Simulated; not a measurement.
Crystal: CaMn2As2.

```
CELL_PARAMETERS angstrom
4.00034 0.00000 0.00000
-2.00017 3.46439 0.00000
0.00000 0.00000 6.99554
ATOMIC_POSITIONS crystal
As 0.33333 0.66667 0.27090
As 0.66667 0.33333 0.72910
Mn 0.66667 0.33333 0.38413
Mn 0.33333 0.66667 0.61587
Ca 0.00000 0.00000 0.00000
```

The cell is a database's computed one.

Program: an electronic-structure code. Alike in all runs: task single point; level PBE; potentials or basis built-in PAW; cell as given; cutoff (eV) 420; smearing fermi-dirac 0.05 eV. Hardware: 2 threads of Arm Neoverse V1, with other jobs on the host.

**Question.** Order these runs on this cell by their wall time, lowest first.
A. spin collinear, random start; k mesh 8 × 8 × 4
B. spin off; k mesh 8 × 8 × 4
C. spin non-collinear, random start; k mesh 6 × 6 × 3

**Answer.** B (4.7 s), A (58 s), C (120 s).

Caveats: the starting moments weren't kept (some runs).
